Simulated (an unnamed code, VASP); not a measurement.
TiNi: VASP beside the unnamed code

```
CELL_PARAMETERS angstrom
2.94768 0.00000 0.00000
0.00000 2.94768 0.00000
0.00000 0.00000 2.94768
ATOMIC_POSITIONS crystal
Ni 0.00000 0.00000 0.00000
Ti 0.50000 0.50000 0.50000
```

Change from the starting cell: volume scaled by 0.96.

Alike in both runs: task single point; functional PBE; k mesh 9 × 9 × 9; occupations fermi-dirac, width 0.05 eV; collinear spin.

|  | VASP | unnamed code |
| --- | --- | --- |
| version | VASP 6.6.1 | unnamed code |
| potentials or method | VASP PAW PBE potentials, release 64 (Ni, Ti_sv), cutoff 520 eV | all-electron LAPW, scalar-relativistic |

```csv
,VASP,unnamed code,unnamed code less VASP
gap on the k mesh at the Fermi level (eV),none,none,-
pressure (GPa),11.1,11.5,+0.38
net moment per atom (μB),0.00,0.00,0.000
```

A gap of «none» marks a metal or a gap that the smearing closes. The unnamed code ran all-electron here, so the differences hold the error of VASP's frozen core and of both bases.

Caveats: the starting moments weren't kept (unnamed code).

Run times:

|  | VASP | unnamed code |
| --- | --- | --- |
| wall time | not given | 19 s |
| run on | 1 core | 2 threads |
| processor | AMD EPYC 7571 | Arm Neoverse V1 |
| launch command | `mpirun -np 1 vasp_std > vasp.out` | `dft run input.yaml --threads 2 --pin off --max-ram 5120MiB --backend cpu --events-out ev --progress --plain --runs-dir out` |

Each time is that of a single run on a shared host, so it is rough. A time includes anything else that the run computed. The unnamed code was a development build.
